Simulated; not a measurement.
Write the native input for the program that does the following.

- Task: single point
- Functional: PBE
- Potentials or basis: all-electron PAW datasets made for the crystal
- Cutoff: 160 eV (chosen from the basis error)
- k mesh: 6 × 6 × 6
- Occupations: fermi-dirac, width 0.05 eV
- Spin: no spin polarisation

The system is MgSe.

```
CELL_PARAMETERS angstrom
0.00000 2.96893 2.96893
2.96893 0.00000 2.96893
2.96893 2.96893 0.00000
ATOMIC_POSITIONS crystal
Se 0.75000 0.75000 0.75000
Mg 0.00000 0.00000 0.00000
```

The cell comes from a database or a generator and needn't be the stable form of this composition.

The input as run:

input.yaml

```yaml
crystal:
  lattice:
    - [0.0, 2.9689276942, 2.9689276942]
    - [2.9689276942, 0.0, 2.9689276942]
    - [2.9689276942, 2.9689276942, 0.0]
  atoms:
    - { symbol: Se, position: [0.75, 0.75, 0.75] }
    - { symbol: Mg, position: [0.0, 0.0, 0.0] }
kpoints:
  mp_grid: { grid: [6, 6, 6] }
scf:
  occupations: { method: fermi_dirac, width: 0.05 }
hamiltonian:
  xc: pbe
  pseudopotentials: { kind: all_electron, datasets: crystal }
output:
  forces: true
  stress: true
  eigenvalues: true
  elf: true
  volumetric_format: npy
```

Potentials or basis: all-electron PAW datasets made for the crystal.

Command:

```sh
$ dft run input.yaml --threads 1 --pin off --max-ram 3072MiB --backend cpu --events-out ev --progress --plain --runs-dir out
```

Results of the run:

| Quantity | Value |
| --- | --- |
| Pressure | 1.4 GPa |
| Band gap on the k mesh | 2.66 eV, direct |

Wall time 4.3 s on 1 thread of AMD EPYC 7R43 64-Core Processor (Zen 3), on a shared host, peak memory 0.43 GiB.
